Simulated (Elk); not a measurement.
BaO under changes of volume

One of the cells (21.213 Å³/atom); the others are scaled copies at fixed shape and fractional positions:

```xyz
2
Lattice="0.0000 2.7682 2.7682 2.7682 0.0000 2.7682 2.7682 2.7682 0.0000" Properties=species:S:1:pos:R:3 pbc="T T T"
Ba    0.0000    0.0000    0.0000
O     2.7682    2.7682    2.7682
```

```yaml
Program: Elk 11.2.3 (patched build)
Functional: PBEsol
Potentials_or_basis: APW+lo converged
rgkmax: 10
k_mesh: 8 × 8 × 8
Occupations: fermi-dirac, width 0.05 eV
Spin: no spin polarisation
```

```tsv
volume (Å³/atom)	energy over the lowest point (meV/atom)	gap on the mesh (eV)
19.965	6.26	1.70
20.381	0.98	1.78
20.797	0.00	1.86
21.213	3.05	1.93
21.629	9.53	2.00
22.045	?	?
```

Question: What does the run at 22.045 Å³/atom give?

Answer: Energy over the lowest point 19.20 meV/atom; gap on the mesh 2.06 eV.

Worked out: A Birch-Murnaghan fit of order 3 (a polynomial in V^(-2/3)) to the other rows has its minimum at 20.68 Å³/atom with B0 = V·E''(V) = 77 GPa and B' = 4.5. It gives 19.19 meV/atom at 22.045 Å³/atom, against the run's 19.20. A straight line through the other rows of the gap, of slope 3.75 eV per unit of ln V (its deformation potential), extrapolates to 2.07 eV, against the run's 2.06.

Energies are extrapolated to zero smearing.

Caveats: spin-orbit coupling is left out, which moves the levels of the heavy elements.

A mesh can miss the band edges.

Timing: 6 timed runs behind this (PBEsol equation of state; inputs of 2 atoms) took 47 to 52 s of wall time each (median 49 s), on 2 threads of Arm Neoverse V1. Launch command: `OMP_NUM_THREADS=2 elk`. The hosts were shared with other jobs, which can slow a run.
